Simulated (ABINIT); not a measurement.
The system is LiBr.

```
CELL_PARAMETERS angstrom
0.00000 2.75065 2.75065
2.75065 0.00000 2.75065
2.75065 2.75065 0.00000
ATOMIC_POSITIONS crystal
Br 0.50000 0.50000 0.50000
Li 0.00000 0.00000 0.00000
```

Base run:

* Program: ABINIT 10.8.3 (patched build)
* Functional: HSE06
* Potentials or basis: SG15 NC PBE v1.2
* Cutoff: 707 eV
* k mesh: 6 × 6 × 6
* Occupations: fixed
* Spin: no spin polarisation

Its results: band gap on the k mesh 6.01 eV, direct.

Problem. The run is repeated on the same cell with these changes: functional from HSE06 to PBEsol. What comes out?

Solution. Band gap on the k mesh 4.69 eV, direct.

HSE06 gives the wider gap, since exact exchange removes part of the self-interaction.

Caveats: Libxc's HSE differs a little from that of other programs (some runs).

Time and hardware: of two timed runs behind this (inputs of 2 atoms), the shorter needed 1.4 s of wall time and the longer 4.7 min, on 8 MPI ranks of Intel Xeon 6975P-C (Granite Rapids). The hosts were shared with other jobs.
